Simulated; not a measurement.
## ZrO2: the effect of Hubbard term

ZrO2:

```
Zr O
1.0
     5.14870    0.00000    0.00000
     0.00000    5.20230    0.00000
    -0.84776    0.00000    5.25516
Zr O
4 8
Direct
  0.27620 0.46030 0.70900
  0.72380 0.96030 0.79100
  0.72380 0.53970 0.29100
  0.27620 0.03970 0.20900
  0.06940 0.16850 0.84630
  0.93060 0.66850 0.65370
  0.93060 0.83150 0.15370
  0.06940 0.33150 0.34630
  0.44900 0.74410 0.97920
  0.55100 0.24410 0.52080
  0.55100 0.25590 0.02080
  0.44900 0.75590 0.47920
```

Alike in all runs:

| Quantity | Value |
| --- | --- |
| Program | unnamed code |
| Task | single point |
| Functional | LDA |
| Potentials or basis | built-in PAW |
| Cutoff | 420 eV (not typed: the program's choice for these potentials) |
| k mesh | 4 × 4 × 4 |
| Occupations | fermi-dirac, width 0.05 eV |
| Spin | no spin polarisation |
| Hubbard projectors | ortho-atomic (the default) |
| Double counting | fll (the default) |

```tsv
Hubbard term	gap on the mesh (eV)	pressure (GPa)	largest force (eV/Å)
none	?	?	?
Zr d U = 2 eV	3.86	-4.7	0.13
Zr d U = 3 eV	4.02	-3.5	0.14
Zr d U = 4 eV	4.20	-2.2	0.18
Zr d U = 5 eV	4.39	-0.9	0.22
Zr d U = 6 eV	4.59	0.6	0.28
Zr d U = 8 eV	5.01	3.6	0.40
```

Q: What does the run with Hubbard term none give?

A: gap on the mesh 3.55 eV; pressure -7.0 GPa; largest force 0.16 eV/Å.

Worked out: A parabola through the other rows of the gap on the mesh, of slope 0.142 eV per eV there, extrapolates to 3.55 eV, against the run's 3.55. A parabola through the other rows of the pressure, of slope 1.04 GPa per eV there, extrapolates to -6.9 GPa, against the run's -7.0. A parabola through the other rows of the largest force, of slope -0.000143 eV/Å per eV there, extrapolates to 0.11 eV/Å, against the run's 0.16.

Caveats: the PAW data sets come from PBE, with cores solved anew for the run's functional, which leaves a small shift of forces and pressure.

A k mesh can miss the band edges.

Runs at the PBE level aren't shown here.

Wall times with 12 atoms in the input: LDA single point, 7.1 s; LDA+U single point (6 runs), 9.9 to 12 s each. They ran on 4 threads of Arm Neoverse N1. Launch command: `dft run input.yaml --threads 4 --pin off --max-ram 11264MiB --backend cpu --events-out ev --progress --plain --runs-dir out`. The times give a sense of scale, and aren't a controlled comparison. The hosts were shared, and the program was a development build.
